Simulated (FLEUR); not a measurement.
Crystal: SiRu.

```
CELL_PARAMETERS angstrom
2.91612 0.00000 0.00000
0.00000 2.91612 0.00000
0.00000 0.00000 2.91612
ATOMIC_POSITIONS crystal
Ru 0.00000 0.00000 0.00000
Si 0.50000 0.50000 0.50000
```

The cell comes from a database or a generator and needn't be the stable form of this composition.

* Program: FLEUR MaX-R8.1 (later development tree)
* Task: single point
* Functional: PBEsol
* Potentials or basis: all-electron
* Basis: FLAPW
* Kmax: 5.33 1/bohr
* k mesh: 9 × 9 × 9
* Occupations: fermi-dirac, width 0.05 eV
* Spin: no spin polarisation
* Gmax: 16.5 1/bohr
* Muffin-tin radii: Ru 2.45, Si 1.84 bohr
* lmax: Ru 10, Si 8
* lnonsphr: Ru 10, Si 8
* Local orbitals a species: Ru 5, Si 4
* Max iterations: 60
* Mixing factor: 0.05
* Mixer: Anderson
* Mixer history: 15

On this cell: largest force zero by symmetry; band gap on the k mesh none (metal or under the smearing width).

The same run follows on a disturbed copy (atoms moved at random, drawn with an rms of 0.05 Å):

```
Ru Si
1.0
     2.91612    0.00000    0.00000
     0.00000    2.91612    0.00000
     0.00000    0.00000    2.91612
Ru Si
1 1
Direct
  0.99324 0.98727 0.99249
  0.49619 0.51272 0.50974
```

Problem. What changes?

Solution. The energy (extrapolated to zero smearing) moves by +9.9 meV/atom; largest force 0.440 eV/Å; band gap on the k mesh none (metal or under the smearing width).

Forces on the atoms (eV/Å):
```
Ru   0.042  0.362  0.247
Si  -0.042 -0.362 -0.247
```

Time and hardware: of two timed runs behind this (PBEsol single point; inputs of 2 atoms), the shorter needed 1.7 min of wall time and the longer 32 min, on one thread of AMD EPYC 7R43 (Zen 3). Launch command: `inpgen -f crystal.txt -profile fastHighL; fleur_MPI`. The hosts were shared, so the times are rough.
